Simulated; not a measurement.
# MnIr (P4/mmm): further runs

The runs below take MnIr through single point, equation of state, with PBE0.

All numbers are computed with an electronic-structure code; they aren't measurements. Logs are shortened: lines on timing, memory, paths and dates and some standing lists are left out, and cuts for length are marked.

## 1. The crystal as given

It takes space group P4/mmm (No. 123, tetragonal). Conventional cell: a = 2.726 Å, b = 2.726 Å, c = 3.643 Å, α = 90.00°, β = 90.00°, γ = 90.00°. Ir (site symmetry 4/mmm) is surrounded by 8 Mn at 2.65 Å and 4 Ir at 2.73 Å. Mn (site symmetry 4/mmm) is surrounded by 8 Ir at 2.65 Å and 4 Mn at 2.73 Å.

## 2. Single point, PBE0, collinear spin, ferromagnetic start, 12.72 Å³/atom (volume scaled by 0.94)

The moment here breaks from that of the other volumes: this run ended in another magnetic state.

File input:

```
crystal:
  lattice:
    - [2.6702504838, 0.0, 0.0]
    - [0.0, 2.6702504838, 0.0]
    - [0.0, 0.0, 3.5686321941]
  atoms:
    - { symbol: Ir, position: [0.0, 0.0, 0.0], spin: 0.6 }
    - { symbol: Mn, position: [0.5, 0.5, 0.5], spin: 4.0 }
hamiltonian:
  xc: pbe0
  pseudopotentials: { kind: paw }
magnetization:
  spin_polarized: true
kpoints:
  mp_grid: { grid: [6, 6, 4] }
scf:
  occupations: { method: fermi_dirac, width: 0.05 }
output:
  forces: true
  stress: true
  eigenvalues: true
  write_density: true
  write_potential: true
  elf: true
  volumetric_format: npy
```

Potentials or basis: built-in PAW.

Log:

```text
Warning: output.stress: scf.convergence.dr2_threshold = 1e-7 eV (the SCF's general default) is looser than the 2e-10 eV advised for a printed stress (1e-10 eV for each atom of the cell: 2). What an SCF threshold leaves in a stress goes as its square root, and in the free energy as the threshold itself, and one threshold admits the most on a small cell: of the crystals measured, under no hybrid functional and no lock of the moments, on runs that ended without the residual-converged pass, on stresses that held no estimate of that error, the worst erred by over 100 MPa in a component at 1e-7 eV an atom and by under 5 at 1e-10. Set scf.convergence.dr2_threshold to 2e-10 eV or tighter. The threshold is an SCF's pass mark: one that does not reach it within its budget of iterations ends unconverged, or closes short of it on a stop that the run arms, and scf.convergence.dr2_threshold's page says what that costs each kind of run
Warning: output.stress: scf.exx.energy_threshold = 1e-6 eV is looser than the 2e-8 eV advised for a stress under a hybrid functional (1e-8 eV for each atom of the cell: 2). Every SCF of the exchange loop can meet its threshold on dr2 while the loop round them stops early: no threshold on dr2 bounds what that leaves in the stress. Set scf.exx.energy_threshold to 2e-8 eV or tighter. The threshold is the loop's pass mark: a loop that does not reach it within its budget of cycles ends unconverged, and scf.exx.energy_threshold's page has the law
GPUs: using 1 of 1 available (devices: 1).
Engine: dft, x86_64-unknown-linux-gnu
Pseudopotentials: kind: paw
Pseudopotential: Ir, paw, valence charge 17, recommended cutoff 420 eV (normal), Ir.paw
Pseudopotential: Mn, paw, valence charge 15, recommended cutoff 420 eV (normal), Mn.paw
Functional definition: PBE0
  parameter a = 0.25
  parameter kappa = 0.804
  parameter beta = 0.06672455060314922
  exchange = (1 - a)*pbe_x(kappa = kappa, mu = beta*pi^2/3) + a*exact_x
  correlation = pbe_c(beta = beta)
device memory: the entry about to start is reckoned to put 0.9 GiB on a device that reports 52.4 GiB free (of which the cap on the GPU budget leaves the run 18.0 GiB)
GPU FFT provider: cuFFT
GPU libraries: cuBLAS 13.8.2, cuFFT 12.4.0, cuSOLVER 12.3.4
Crystal: 2 atoms, lattice volume = 25.445 Å³
Basis set: ecut = 420 eV, 503 PW (Γ), exchange–correlation on 36×36×48 points (8 copies of the dense FFT grid, shifted against one another)
Bands: 23, of which v1, the nominal top of the filled ones, is band 16 counted from 1 (15 counted from 0)
Symmetry: 16 space group operations
Space group: P4/mmm (ITA 123), of the structure as read, at distance tolerance 2.9e-5 Å
Magnetic group: BNS 123.339 (UNI 999), of the structure as read, at distance tolerance 2.9e-5 Å
k-points: 30 of 144
Non-local potential: Ir, projectors of the file, l = 0: 3, l = 1: 2, l = 2: 2, l = 3: 1
Non-local potential: Mn, projectors of the file, l = 0: 3, l = 1: 2, l = 2: 3, l = 3: 1
PAW form: soft (Blöchl's): semilocal exchange-correlation on the pseudo side does not see the compensation charge
PAW frozen core: Ir, regenerated for the run's functional, and the local potential with it (the file was generated under x = pbe(κ = 0.804, μ = 0.2195149727645171), c = pbe(β = 0.06672455060314922))
PAW frozen core: Mn, regenerated for the run's functional, and the local potential with it (the file was generated under x = pbe(κ = 0.804, μ = 0.2195149727645171), c = pbe(β = 0.06672455060314922))
PAW one-centre angular grid: Ir, 590 points (default); XC on 64 Gauss nodes
PAW one-centre angular grid: Mn, 590 points (default); XC on 64 Gauss nodes
Initial density: superposition of atomic densities (chi_scale 0.1, normalization cell)
Starting moments: Σ|m| = 4.6 μB on 2 of 2 sites
Initial wavefunctions: pseudopotential atomic-orbital guess
[... 390 lines left out ...]
SCF 19 converged in 3 iterations: F = -15831.486601 eV  dr2 = 4.51e-9
  Residual-converged pass: ⟨swp⟩=2.2  Hψ=1924  notcnv=0  max |occ|·‖R‖ = 2.2e-6 eV (tolerance 2.2e-6 eV)  dr2=4.51e-9  dr2_m=1.61e-9  dr2_onsite=1.23e-9  max |Δocc| = 5.7e-14
hybrid outer 18: dexx = +2.827e-8 eV, tail = 2.75e-8 eV, Δε = 2.72e-4 eV (about 2.71e-4 eV left of the loop's levels), ΔF = 5.54e-27 eV/Å (tail 3.69e-27)
this state was not tested for a lower state beside it, because the functional holds exact exchange (a hybrid, or Hartree-Fock), whose exchange loop this test does not read (fock_operator); the stability check (scf.self_checks: high) cannot read this state: a pseudopotential is PAW: the check reads norm-conserving sets alone
hybrid SCF converged: 18 outer / 125 inner (+70 warm-up), last move |dexx| = 2.83e-8 eV, tail = 2.75e-8 eV
Magnetization: 1.8333 μB (16.9167 up, 15.0833 down)
Absolute magnetization: 2.9177 μB (∫|ρ↑−ρ↓|, with the PAW one-centre terms)
Spin contamination: 0.6353 ħ² per cell (⟨S²⟩ above its minimum at these occupations)
Per-site moments (μB) at R_I (Å): [(-0.4371184601079178, 1.071619328305685), (2.312762779927163, 1.071619328305685)]
Free energy (F): -15831.486601 eV
Frozen-core exchange: fock
Harris-Foulkes:  -15831.486601 eV  (|F-HF|=2.31e-9)
Internal energy: -15831.483503 eV  (E = F + TS)
E sigma→0 (E₀):  -15831.485052 eV
Entropy (-TS):   -0.003098 eV (-1.549 meV/atom)
Fermi energy:    22.821478 eV
--- Per-component energies (eV) ---
  E_band       = -343.337575
  E_kinetic    = 929.814604
  E_local      = -2681.867920  (includes V_loc(G=0)·N_el)
  E_nonlocal   = 314.370236
  E_hartree    = 1081.973563
  E_xc         = -295.749860
  E_vxc        = -345.332972  (∫ρ·V_xc dr)
  E_exx        = -134.495112  (= α·E_x^exact, valence–valence)
  E_paw        = -10473.349601  (= ΣΔE_a)
  E_vpaw       = -455.276626  (= ΣTr[D̂ρ^β])
  E_aug_tail   = 0.000036  (compensation charges beyond the density's cutoff)
  E_ewald      = -4569.766190
  E_core_change = -2.413260  (= ΣΔE_core)
  E_smearing   = -0.003098  (= −TS)
  E_closure    = 0.000000  (closes the sum)
  Σ components = -15831.486601   (vs F -15831.486601, Δ=0.00e0)
--- Forces (eV/Å), atoms counted from 1 ---
  atom   1  Ir    -0.00000000     0.00000000     0.00000000
  atom   2  Mn     0.00000000     0.00000000     0.00000000
  max |Σ_I F_I| component: 5.65e-27 eV/Å
--- Stress (GPa, compression-positive) ---
        8.875708       0.000000       0.000000
        0.000000       8.875708       0.000000
        0.000000       0.000000      11.948866
  P = ⅓ Tr σ = 9.9001 GPa (99.001 kbar)
--- Band table (eV; the first three rows and the last of 60) ---
  k-point 0 ↑: bands = ["-74.2878", "-64.2601", "-32.0029", "-31.1392", "-31.1392", "-29.7466", "-29.4704", "-29.4704", "11.1063", "14.0894", "15.2208", "18.1959", "18.1959", "19.0284", "19.9377", "20.2478", "23.4927", "24.3818", "24.3818", "26.3403", "36.2519", "36.2519", "36.7799"]
  k-point 1 ↑: bands = ["-74.2877", "-64.2605", "-31.9765", "-31.1308", "-31.1308", "-29.7950", "-29.4793", "-29.4793", "12.0423", "14.6272", "15.5679", "18.6303", "18.6303", "19.1608", "19.4144", "19.6439", "23.1644", "23.1644", "23.3602", "23.4389", "38.2852", "38.2852", "39.4808"]
  k-point 2 ↑: bands = ["-74.2867", "-64.2606", "-31.9483", "-31.1213", "-31.1213", "-29.8402", "-29.4826", "-29.4826", "13.3962", "15.4342", "16.0340", "18.8218", "18.9321", "19.3013", "19.4916", "19.4916", "19.8780", "21.1718", "21.1718", "23.4034", "40.2294", "40.9233", "41.6671"]
  k-point 29 ↓: bands = ["-74.5470", "-60.9873", "-30.4654", "-30.4654", "-30.1386", "-28.3021", "-28.3021", "-27.5480", "14.8828", "16.3830", "16.3830", "20.4710", "21.0306", "21.0306", "21.2716", "24.7193", "25.5476", "26.0417", "33.1030", "33.1030", "34.3995", "34.4185", "34.4318"]
```

rho_z.tsv:

```text
# z_ang	rho[e/angstrom^3]	rho_spin[e/angstrom^3]
# format = dft-planar-average/11
# lattice	2.670250484	0.000000000	0.000000000
# lattice	0.000000000	2.670250484	0.000000000
# lattice	0.000000000	0.000000000	3.568632194
# sites	2
# site	77	0.000000000	0.000000000	0.000000000
# site	25	1.335125242	1.335125242	1.784316097
0.000000	2.031329e0	-2.211947e-2
0.148693	1.940106e0	-3.659217e-2
0.297386	1.679424e0	-5.738149e-2
0.446079	1.305041e0	-5.505750e-2
0.594772	9.230711e-1	-3.355578e-2
0.743465	6.380350e-1	-8.844941e-3
0.892158	4.927913e-1	1.623613e-2
1.040851	4.797367e-1	4.786244e-2
1.189544	6.256654e-1	9.595213e-2
1.338237	9.985265e-1	1.672409e-1
1.486930	1.587576e0	2.504561e-1
1.635623	2.184184e0	3.176911e-1
1.784316	2.442874e0	3.433049e-1
1.933009	2.184184e0	3.176911e-1
2.081702	1.587576e0	2.504561e-1
2.230395	9.985265e-1	1.672409e-1
2.379088	6.256654e-1	9.595213e-2
2.527781	4.797367e-1	4.786244e-2
2.676474	4.927913e-1	1.623613e-2
2.825167	6.380350e-1	-8.844941e-3
2.973860	9.230711e-1	-3.355578e-2
3.122553	1.305041e0	-5.505750e-2
3.271246	1.679424e0	-5.738149e-2
3.419939	1.940106e0	-3.659217e-2
```

It used 54 s of CPU time on 1 × NVIDIA H100 80GB HBM3 with 2 threads of AMD EPYC 7R13 Processor (Zen 3) (shared host), which was overloaded at the time.

What came out:

| Quantity | Value |
| --- | --- |
| Free energy | -15831.4866 eV |
| Pressure | 9.9 GPa |
| Band gap on the k mesh | none (metal or under the smearing width) |
| Net moment | 1.83 μB per cell |
| Absolute moment | 2.92 μB per cell |
| Site moments | Ir -0.44; Mn +2.31 μB |

Caveat: the k mesh is coarse (spacing up to 0.44 Å⁻¹), so the values aren't converged, least of all with exact exchange; the magnetic or orbital state may not be the lowest; the PAW data sets come from PBE, with cores solved anew for the run's functional, which leaves a small shift of forces and pressure; the starting moments weren't kept; the thresholds are loose for stress.

## 3. Single point, PBE0, collinear spin, ferromagnetic start, 12.99 Å³/atom (volume scaled by 0.96)

Edit input of step 2 so:

```diff
@@ -2,5 +2,5 @@
   lattice:
-    - [2.6702504838, 0.0, 0.0]
-    - [0.0, 2.6702504838, 0.0]
-    - [0.0, 0.0, 3.5686321941]
+    - [2.6890556843, 0.0, 0.0]
+    - [0.0, 2.6890556843, 0.0]
+    - [0.0, 0.0, 3.5937642347]
   atoms:
@@ -21,5 +21 @@
   eigenvalues: true
-  write_density: true
-  write_potential: true
-  elf: true
-  volumetric_format: npy
```

Potentials or basis: built-in PAW.

Run time: 76 s. Hardware: 1 × NVIDIA H100 80GB HBM3 with 2 threads of AMD EPYC 7R13 (Zen 3), shared host; peak memory 1.9 GiB.

It converged, with:

```yaml
Free_energy: -15832.5954 eV
Pressure: 25.1 GPa
Band_gap_on_the_k_mesh: none (metal or under the smearing width)
Net_moment: 3.64 μB per cell
Absolute_moment: 4.35 μB per cell
Site_moments: Ir -0.23; Mn +3.82 μB
```

Caveat: the k mesh is coarse (spacing up to 0.44 Å⁻¹), so the values aren't converged, least of all with exact exchange; the magnetic or orbital state may not be the lowest; the PAW data sets come from PBE, with cores solved anew for the run's functional, which leaves a small shift of forces and pressure; the thresholds are loose for stress.

## 4. Single point, PBE0, collinear spin, ferromagnetic start, 13.26 Å³/atom (volume scaled by 0.98)

Edit input of step 3 so:

```diff
@@ -2,5 +2,5 @@
   lattice:
-    - [2.6890556843, 0.0, 0.0]
-    - [0.0, 2.6890556843, 0.0]
-    - [0.0, 0.0, 3.5937642347]
+    - [2.7076014819, 0.0, 0.0]
+    - [0.0, 2.7076014819, 0.0]
+    - [0.0, 0.0, 3.6185495989]
   atoms:
```

Run time: 47 s. Hardware: 1 × NVIDIA H100 80GB HBM3 with 2 threads of AMD EPYC 7R13 (Zen 3), shared host; peak memory 1.9 GiB.

Results (log left out):

| Quantity | Value |
| --- | --- |
| Free energy | -15832.6697 eV |
| Pressure | 18.7 GPa |
| Band gap on the k mesh | none (metal or under the smearing width) |
| Net moment | 3.64 μB per cell |
| Absolute moment | 4.42 μB per cell |
| Site moments | Ir -0.26; Mn +3.86 μB |

Caveat: the k mesh is coarse (spacing up to 0.43 Å⁻¹), so the values aren't converged, least of all with exact exchange; the magnetic or orbital state may not be the lowest; the PAW data sets come from PBE, with cores solved anew for the run's functional, which leaves a small shift of forces and pressure; the thresholds are loose for stress.

## 5. Single point, PBE0, collinear spin, ferromagnetic start, 13.53 Å³/atom

Edit input of step 4 so:

```diff
@@ -2,5 +2,5 @@
   lattice:
-    - [2.7076014819, 0.0, 0.0]
-    - [0.0, 2.7076014819, 0.0]
-    - [0.0, 0.0, 3.6185495989]
+    - [2.7258966415, 0.0, 0.0]
+    - [0.0, 2.7258966415, 0.0]
+    - [0.0, 0.0, 3.643]
   atoms:
```

Wall time 37 s (1 × NVIDIA H100 80GB HBM3 with 2 threads of AMD EPYC 7R13 (Zen 3), shared host); peak memory 1.9 GiB.

Results (log left out):

```
Free energy            : -15832.7231 eV
Pressure               : 12.9 GPa
Band gap on the k mesh : none (metal or under the smearing width)
Net moment             : 3.64 μB per cell
Absolute moment        : 4.47 μB per cell
Site moments           : Ir -0.29; Mn +3.89 μB
```

Caveat: the k mesh is coarse (spacing up to 0.43 Å⁻¹), so the values aren't converged, least of all with exact exchange; the magnetic or orbital state may not be the lowest; the PAW data sets come from PBE, with cores solved anew for the run's functional, which leaves a small shift of forces and pressure; the thresholds are loose for stress.

## 6. Single point, PBE0, collinear spin, ferromagnetic start, 13.81 Å³/atom (volume scaled by 1.02)

Edit input of step 5 so:

```diff
@@ -2,5 +2,5 @@
   lattice:
-    - [2.7258966415, 0.0, 0.0]
-    - [0.0, 2.7258966415, 0.0]
-    - [0.0, 0.0, 3.643]
+    - [2.7439494632, 0.0, 0.0]
+    - [0.0, 2.7439494632, 0.0]
+    - [0.0, 0.0, 3.6671265309]
   atoms:
```

Potentials or basis: built-in PAW.

Run time: 40 s. Hardware: 1 × NVIDIA H100 80GB HBM3 with 2 threads of AMD EPYC 7R13 (Zen 3), shared host; peak memory 1.9 GiB.

It converged, with:

```
Free energy            : -15832.7667 eV
Pressure               : 8.9 GPa
Band gap on the k mesh : none (metal or under the smearing width)
Net moment             : 3.75 μB per cell
Absolute moment        : 4.55 μB per cell
Site moments           : Ir -0.28; Mn +3.97 μB
```

Caveat: the k mesh is coarse (spacing up to 0.43 Å⁻¹), so the values aren't converged, least of all with exact exchange; the magnetic or orbital state may not be the lowest; the PAW data sets come from PBE, with cores solved anew for the run's functional, which leaves a small shift of forces and pressure; the thresholds are loose for stress.

## 7. Single point, PBE0, collinear spin, ferromagnetic start, 14.08 Å³/atom (volume scaled by 1.04)

Edit input of step 6 so:

```diff
@@ -2,5 +2,5 @@
   lattice:
-    - [2.7439494632, 0.0, 0.0]
-    - [0.0, 2.7439494632, 0.0]
-    - [0.0, 0.0, 3.6671265309]
+    - [2.7617678162, 0.0, 0.0]
+    - [0.0, 2.7617678162, 0.0]
+    - [0.0, 0.0, 3.6909397081]
   atoms:
```

Run time: 34 s. Hardware: 1 × NVIDIA H100 80GB HBM3 with 2 threads of AMD EPYC 7R13 (Zen 3), shared host; peak memory 1.9 GiB.

Results (log left out):

| Property | Result |
| --- | --- |
| Free energy | -15832.7888 eV |
| Pressure | 4.3 GPa |
| Band gap on the k mesh | none (metal or under the smearing width) |
| Net moment | 3.75 μB per cell |
| Absolute moment | 4.60 μB per cell |
| Site moments | Ir -0.30; Mn +4.01 μB |

Caveat: the k mesh is coarse (spacing up to 0.43 Å⁻¹), so the values aren't converged, least of all with exact exchange; the magnetic or orbital state may not be the lowest; the PAW data sets come from PBE, with cores solved anew for the run's functional, which leaves a small shift of forces and pressure; the thresholds are loose for stress.

## 8. Single point, PBE0, collinear spin, ferromagnetic start, 14.35 Å³/atom (volume scaled by 1.06)

Edit input of step 7 so:

```diff
@@ -2,5 +2,5 @@
   lattice:
-    - [2.7617678162, 0.0, 0.0]
-    - [0.0, 2.7617678162, 0.0]
-    - [0.0, 0.0, 3.6909397081]
+    - [2.7793591683, 0.0, 0.0]
+    - [0.0, 2.7793591683, 0.0]
+    - [0.0, 0.0, 3.7144495121]
   atoms:
```

Run time: 46 s. Hardware: 1 × NVIDIA H100 80GB HBM3 with 2 threads of AMD EPYC 7R13 (Zen 3), shared host; peak memory 1.9 GiB.

The run converged. Its results:

```yaml
Free_energy: -15832.8160 eV
Pressure: 1.5 GPa
Band_gap_on_the_k_mesh: none (metal or under the smearing width)
Net_moment: 3.89 μB per cell
Absolute_moment: 4.65 μB per cell
Site_moments: Ir -0.27; Mn +4.09 μB
```

Caveat: the k mesh is coarse (spacing up to 0.42 Å⁻¹), so the values aren't converged, least of all with exact exchange; the magnetic or orbital state may not be the lowest; the PAW data sets come from PBE, with cores solved anew for the run's functional, which leaves a small shift of forces and pressure; the thresholds are loose for stress.

## 9. Equation of state, PBE0, collinear spin, ferromagnetic start

Potentials or basis: built-in PAW.

This step only gathers the single runs of the series.

Results:

| Quantity | Value |
| --- | --- |
| Equilibrium volume | 13.44 Å³/atom (rough: see the caveat) |
| Bulk modulus at fixed shape and positions | 2518 GPa (rough) |

Energy against volume, from the lowest point:
```
volume (Å³/atom)  energy (meV/atom)
          12.723             664.68
          12.993             110.27
          13.264              73.11
          13.535              46.43
          13.805              24.61
          14.076              13.56
          14.347               0.00
```

Caveat: the k mesh is coarse (spacing up to 0.43 Å⁻¹), so the values aren't converged, least of all with exact exchange; the magnetic or orbital state may not be the lowest; the fit is doubtful: noisy points or a state that changes with volume; the cell was scaled at fixed shape and fractional positions, which overstates the stiffness of a crystal with free parameters, most of all of layers and chains; the PAW data sets were made with another functional, which shifts forces and pressure a little. The run has no spin-orbit coupling, so splittings on Ir are missing.
